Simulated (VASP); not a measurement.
# Fe2Ge (P6/mmm) in VASP: reference runs

Reference runs on Fe2Ge: the cell as given and a disturbed copy.

All numbers are computed with VASP 6.6.1; they aren't measurements. Logs are shortened: lines on timing, memory, paths and dates and some standing lists are left out, and cuts for length are marked.

**1. The crystal as given**

It takes space group P6/mmm (No. 191, hexagonal). The conventional cell has a = 4.164 Å, b = 4.164 Å, c = 2.626 Å, α = 90.00°, β = 90.00°, γ = 120.00°. Ge (site symmetry 6/mmm) is surrounded by 2 Ge at 2.63 Å and 12 Fe at 2.74 Å. Fe (site symmetry -6m2) has 5 Fe at 2.40 to 2.63 Å and 6 Ge at 2.74 Å as nearest neighbours.

The cell comes from a database or a generator and needn't be the stable form of this composition.

**2. Single point, PBE, collinear spin, ferromagnetic start**

The input, INCAR:

```
ALGO = Normal
EDIFF = 1E-7
ENCUT = 520
GGA = PE
ISIF = 2
ISMEAR = -1
ISPIN = 2
LASPH = T
LCHARG = F
LMAXMIX = 4
LORBIT = 11
LREAL = F
LWAVE = F
MAGMOM = 0 3 3
NBANDS = 26
NELM = 120
PREC = Accurate
SIGMA = 0.05
```

The input, KPOINTS:

```
k-points
0
Gamma
  7 7 10
```

The input, POSCAR:

```
Fe2Ge
1.0
    4.1636340796      0.0000000000      0.0000000000
   -2.0818170398      3.6058128850      0.0000000000
    0.0000000000      0.0000000000      2.6264660000
Ge Fe
1 2
Direct
    0.0000000000      0.0000000000      0.0000000000
    0.3333333333      0.6666666667      0.5000000000
    0.6666666667      0.3333333333      0.5000000000
```

Potentials or basis: VASP PAW PBE potentials, release 64 (Ge_d, Fe).

On the command line:

```sh
> cat potpaw_PBE.64/Ge_d/POTCAR potpaw_PBE.64/Fe/POTCAR > POTCAR
> mpirun -np 1 vasp_std > vasp.out
```

OUTCAR:

```text
EDIFF = 1E-7
   ENCUT = 520
   GGA = PE
   ISIF = 2
   ISMEAR = -1
   ISPIN = 2
   LASPH = T
   LORBIT = 11
   LREAL = F
   NELM = 120
   PREC = Accurate

 ion  position               nearest neighbor table
   1  0.000  0.000  0.000-   2 2.74   3 2.74   2 2.74   3 2.74   3 2.74   3 2.74   2 2.74   2 2.74
                             3 2.74   3 2.74   2 2.74   2 2.74
   2  0.333  0.667  0.500-   3 2.40   3 2.40   3 2.40   1 2.74   1 2.74   1 2.74   1 2.74   1 2.74
                             1 2.74
   3  0.667  0.333  0.500-   2 2.40   2 2.40   2 2.40   1 2.74   1 2.74   1 2.74   1 2.74   1 2.74
                             1 2.74

  LATTYP: Found a hexagonal cell.
 ALAT       =     4.1636340796
 C/A-ratio  =     0.6308109574

  Lattice vectors:

 A1 = (   4.1636340796,   0.0000000000,   0.0000000000)
 A2 = (  -2.0818170398,   3.6058128850,   0.0000000000)
 A3 = (   0.0000000000,   0.0000000000,   2.6264660000)

Analysis of symmetry for initial positions (statically):
=====================================================================
 Subroutine PRICEL returns:
 Original cell was already a primitive cell.

 Routine SETGRP: Setting up the symmetry group for a
 hexagonal supercell.

 Subroutine GETGRP returns: Found 24 space group operations
 (whereof 24 operations were pure point group operations)
 out of a pool of 24 trial point group operations.

The static configuration has the point symmetry D_6h.

Analysis of symmetry for dynamics (positions and initial velocities):
=====================================================================
 Subroutine PRICEL returns:
 Original cell was already a primitive cell.

 Routine SETGRP: Setting up the symmetry group for a
 hexagonal supercell.

 Subroutine GETGRP returns: Found 24 space group operations
 (whereof 24 operations were pure point group operations)
 out of a pool of 24 trial point group operations.

The dynamic configuration has the point symmetry D_6h.

Analysis of structural, dynamic, and magnetic symmetry:
=====================================================================
 Subroutine PRICEL returns:
 Original cell was already a primitive cell.

 Routine SETGRP: Setting up the symmetry group for a
 hexagonal supercell.

 Subroutine GETGRP returns: Found 24 space group operations
 (whereof 24 operations were pure point group operations)
 out of a pool of 24 trial point group operations.

The overall configuration has the point symmetry D_6h.

 Subroutine INISYM returns: Found 24 space group operations
 (whereof 24 operations are pure point group operations),
 and found     1 'primitive' translations

----------------------------------------------------------------------------------------

                                     Primitive cell

  volume of cell :      39.4319

  direct lattice vectors                    reciprocal lattice vectors
     4.163634080  0.000000000  0.000000000     0.240174804  0.138664988  0.000000000
    -2.081817040  3.605812885  0.000000000     0.000000000  0.277329976  0.000000000
     0.000000000  0.000000000  2.626466000     0.000000000  0.000000000  0.380739747

  length of vectors
     4.163634080  4.163634080  2.626466000     0.277329976  0.277329976  0.380739747

  position of ions in fractional coordinates (direct lattice)
     0.000000000  0.000000000  0.000000000
     0.333333333  0.666666667  0.500000000
     0.666666667  0.333333333  0.500000000

  ion indices of the primitive-cell ions
   primitive index   ion index
                 1           1
                 2           2
                 3           3

----------------------------------------------------------------------------------------

 KPOINTS: k-points

Automatic generation of k-mesh.
 Grid dimensions read from file:
 generate k-points for:    7    7   10

 Generating k-lattice:

  Cartesian coordinates                     Fractional coordinates (reciprocal lattice)
     0.034310686  0.019809284  0.000000000     0.142857143  0.000000000  0.000000000
     0.000000000  0.039618568  0.000000000     0.000000000  0.142857143  0.000000000
     0.000000000  0.000000000  0.038073975     0.000000000  0.000000000  0.100000000

  Length of vectors
     0.039618568  0.039618568  0.038073975

  Shift w.r.t. Gamma in fractional coordinates (k-lattice)
     0.000000000  0.000000000  0.000000000

 Subroutine IBZKPT returns following result:
 ===========================================

 Found     48 irreducible k-points:

 Following reciprocal coordinates:
            Coordinates               Weight
  0.000000  0.000000  0.000000      1.000000
  0.142857  0.000000  0.000000      6.000000
  0.285714 -0.000000  0.000000      6.000000
  0.428571  0.000000  0.000000      6.000000
  0.142857  0.142857  0.000000      6.000000
  0.285714  0.142857  0.000000     12.000000
[... 16 lines left out ...]
  0.428571  0.142857  0.200000     12.000000
  0.285714  0.285714  0.200000     12.000000
 [... further k-points ...]
   k-points           NKPTS =     48   k-points in BZ     NKDIM =     48   number of bands    NBANDS=     26
   number of dos      NEDOS =    301   number of ions     NIONS =      3
   total plane-waves  NPLWV =  20480
   dimension x,y,z NGX =    32 NGY =   32 NGZ =   20
   dimension x,y,z NGXF=    64 NGYF=   64 NGZF=   40
   ions per type =               1   2
   NGX,Y,Z   is equivalent  to a cutoff of  12.78, 12.78, 12.66 a.u.
   NGXF,Y,Z  is equivalent  to a cutoff of  25.55, 25.55, 25.32 a.u.
 SYSTEM =  unknown system
   PREC   = accura    normal or accurate (medium, high low for compatibility)
   ISTART =      0    job   : 0-new  1-cont  2-samecut
   ICHARG =      2    charge: 1-file 2-atom 10-const
   ISPIN  =      2    spin polarized calculation?
   LNONCOLLINEAR =      F non collinear calculations
   LSORBIT =      F    spin-orbit coupling
   LASPH  =      T    aspherical Exc in radial PAW
   ENCUT  =  520.0 eV  38.22 Ry    6.18 a.u.   7.74  7.74  4.88*2*pi/ulx,y,z
   NELM   =    120;   NELMIN=  2; NELMDL= -5     # of ELM steps
   EDIFF  = 0.1E-06   stopping-criterion for ELM
   LREAL  =      F    real-space projection
   EDIFFG = 0.1E-05   stopping-criterion for IOM
   NSW    =      0    number of steps for IOM
   IBRION =     -1    ionic relax: 0-MD 1-quasi-New 2-CG
   NFREE  =      0    steps in history (QN), initial steepest desc. (CG)
   ISIF   =      2    stress and relaxation
   ISYM   =      2    0-nonsym 1-usesym 2-fastsym
   POTIM  = 0.5000    time-step for ionic-motion
   TEBEG  =    0.0;   TEEND  =   0.0 temperature during run
   PSTRESS=    0.0 pullay stress
   NELECT =      30.0000    total number of electrons
   NUPDOWN=      -1.0000    fix difference up-down
   EMIN   =  10.00;   EMAX   =-10.00  energy-range for DOS
   EFERMI =   0.00;   METHOD = LEGACY
   ISMEAR =    -1;   SIGMA  =   0.05  broadening in eV -4-tet -1-fermi 0-gaus
   EFERMI_NEDOS =   21; number of points for ismear=-14 and -15
   IALGO  =     38    algorithm
   IMIX   =      4    mixing-type and parameters
     AMIX     =   0.40;   BMIX     =  1.00
     AMIX_MAG =   1.60;   BMIX_MAG =  1.00
  volume/ion in A,a.u.               =      13.14        88.70
  Fermi-wavevector in a.u.,A,eV,Ry     =   1.494512  2.824218 30.389512  2.233566
  Thomas-Fermi vector in A             =   2.606775
   LORBIT       =     11    0 simple, 1 ext, 2 COOP (PROOUT), +10 PAW based schemes
   GGA     = PE    functional components
   LHFCALC =     F    Hartree Fock is set to
   AEXX    =    0.0000 exact exchange contribution
   IVDW    =     0    specifies the selected vdW correction
   LEPSILON=     F    determine dielectric tensor
   LRPA    =     F    only Hartree local field effects (RPA)
 spin polarized calculation
  energy-cutoff  :      520.00
  volume of cell :       39.43
 maximum number of plane-waves:      1078
 NGX is ok and might be reduce to    32
   NGX = 15   NGY = 15   NGZ =  9

 number of electron      30.0000015 magnetization       5.0778043

 Free energy of the ion-electron system (eV)
  ---------------------------------------------------
  ext. energy  EPLUGINS =         0.00000000
  ---------------------------------------------------
  free energy    TOTEN  =       -20.36740027 eV

  energy without entropy =      -20.34798284  energy(sigma->0) =      -20.35769155

 E-fermi :   7.3743     XC(G=0): -12.5951

 val. band max:        7.3732362474   @ k =   0.2857   0.1429   0.3000
 cond. band min:       7.3856247203   @ k =   0.1429   0.1429   0.3000
 fundamental gap:      0.0123884729
 Fermi energy:         7.3743245152

 spin component 1

 k-point     1 :       0.0000    0.0000    0.0000
  band No.  band energies     occupation
      1     -17.8347      1.00000
      2     -17.6174      1.00000
      3     -17.6174      1.00000
      4     -17.6151      1.00000
      5     -17.6151      1.00000
      6      -5.2899      1.00000
[... 18 lines left out ...]
     25      26.8267      0.00000
     26      27.9669      0.00000

 k-point     2 :       0.1429    0.0000    0.0000
  band No.  band energies     occupation
      1     -17.8343      1.00000
      2     -17.6177      1.00000
      3     -17.6166      1.00000
      4     -17.6152      1.00000
      5     -17.6151      1.00000
      6      -5.1020      1.00000
[... 18 lines left out ...]
     25      25.2839      0.00000
     26      26.5941      0.00000

 k-point     3 :       0.2857   -0.0000    0.0000
  band No.  band energies     occupation
      1     -17.8335      1.00000
      2     -17.6187      1.00000
      3     -17.6153      1.00000
      4     -17.6152      1.00000
      5     -17.6151      1.00000
      6      -4.6033      1.00000
[... 572 lines left out ...]
 k-point    23 :       0.4286    0.1429    0.2000
  band No.  band energies     occupation
      1     -17.7375      1.00000
      2     -17.6541      1.00000
      3     -17.6533      1.00000
      4     -17.6133      1.00000
      5     -17.6097      1.00000
      6      -3.1607      1.00000
[... 18 lines left out ...]
     25      20.1938      0.00000
     26      21.7320      0.00000

 k-point    24 :       0.2857    0.2857    0.2000
  band No.  band energies     occupation
      1     -17.7375      1.00000
      2     -17.6539      1.00000
      3     -17.6536      1.00000
      4     -17.6123      1.00000
      5     -17.6107      1.00000
      6      -3.1199      1.00000
[... 18 lines left out ...]
     25      20.9125      0.00000
     26      23.4903      0.00000

 [... further k-points ...]

 spin component 2

 k-point     1 :       0.0000    0.0000    0.0000
  band No.  band energies     occupation
      1     -17.8253      1.00000
      2     -17.6109      1.00000
      3     -17.6109      1.00000
      4     -17.6024      1.00000
      5     -17.6024      1.00000
      6      -5.1826      1.00000
[... 18 lines left out ...]
     25      27.5219      0.00000
     26      28.0716      0.00000

 k-point     2 :       0.1429    0.0000    0.0000
  band No.  band energies     occupation
      1     -17.8249      1.00000
      2     -17.6112      1.00000
      3     -17.6101      1.00000
      4     -17.6025      1.00000
      5     -17.6024      1.00000
      6      -4.9992      1.00000
[... 18 lines left out ...]
     25      25.8283      0.00000
     26      26.8483      0.00000

 k-point     3 :       0.2857   -0.0000    0.0000
  band No.  band energies     occupation
      1     -17.8242      1.00000
      2     -17.6121      1.00000
      3     -17.6085      1.00000
      4     -17.6026      1.00000
      5     -17.6025      1.00000
      6      -4.5140      1.00000
[... 572 lines left out ...]
 k-point    23 :       0.4286    0.1429    0.2000
  band No.  band energies     occupation
      1     -17.7283      1.00000
      2     -17.6414      1.00000
      3     -17.6406      1.00000
      4     -17.6068      1.00000
      5     -17.6032      1.00000
      6      -3.0691      1.00000
[... 18 lines left out ...]
     25      20.5760      0.00000
     26      22.1963      0.00000

 k-point    24 :       0.2857    0.2857    0.2000
  band No.  band energies     occupation
      1     -17.7282      1.00000
      2     -17.6412      1.00000
      3     -17.6409      1.00000
      4     -17.6057      1.00000
      5     -17.6041      1.00000
      6      -3.0250      1.00000
[... 18 lines left out ...]
     25      21.2804      0.00000
     26      23.8845      0.00000

 [... further k-points ...]

------------------------ aborting loop because EDIFF is reached ----------------------------------------

  FORCE on cell =-STRESS in cart. coord.  units (eV):
  Direction    XX          YY          ZZ          XY          YZ          ZX
  --------------------------------------------------------------------------------------
  -------------------------------------------------------------------------------------
  Total        0.0568251      0.0568251      0.0169523      0.0000000      0.0000000      0.0000000
  in kB        2.3088918      2.3088918      0.6887987      0.0000000      0.0000000      0.0000000
  external PRESSURE =       1.7688608 kB  Pullay stress =       0.0000000 kB

 VOLUME and BASIS-vectors are now :
 -----------------------------------------------------------------------------
  energy-cutoff  :      520.00
  volume of cell :       39.43
      direct lattice vectors                 reciprocal lattice vectors
     4.163634080  0.000000000  0.000000000     0.240174804  0.138664988  0.000000000
    -2.081817040  3.605812885  0.000000000     0.000000000  0.277329976  0.000000000
     0.000000000  0.000000000  2.626466000     0.000000000  0.000000000  0.380739747

 POSITION                                       TOTAL-FORCE (eV/Angst)
 -----------------------------------------------------------------------------------
      0.00000      0.00000      0.00000         0.000000     -0.000000      0.000000
     -0.00000      2.40388      1.31323         0.000000     -0.000000      0.000000
      2.08182      1.20194      1.31323        -0.000000      0.000000     -0.000000
 -----------------------------------------------------------------------------------
    total drift:                               -0.000000      0.000000      0.000000

  FREE ENERGIE OF THE ION-ELECTRON SYSTEM (eV)
  ---------------------------------------------------
  free  energy   TOTEN  =       -20.3674002679 eV

  energy  without entropy=      -20.3479828392  energy(sigma->0) =      -20.35769155

 total charge

# of ion       s       p       d       tot
------------------------------------------
    1        1.099   1.175  10.084  12.358
    2        0.418   0.431   6.325   7.175
    3        0.418   0.431   6.325   7.175
--------------------------------------------------
tot          1.936   2.037  22.735  26.708

 magnetization (x)

# of ion       s       p       d       tot
------------------------------------------
    1        0.041  -0.038   0.001   0.004
    2        0.004   0.010   2.481   2.495
    3        0.004   0.010   2.481   2.495
--------------------------------------------------
tot          0.048  -0.017   4.963   4.994
```

Wall time 54 s (1 thread of Intel Xeon 6975P-C (Granite Rapids), shared host); peak memory 0.2 GiB.

Results:

- Free energy: -20.3674 eV
- Pressure: 0.2 GPa
- Band gap on the k mesh: none (metal or under the smearing width)
- Net moment: 5.08 μB per cell
- Site moments: Ge +0.00; Fe +2.50 μB
- Valence electrons inside the program's atomic spheres: Ge 12.36; Fe 7.17

(Continued in part 2 of 2.)
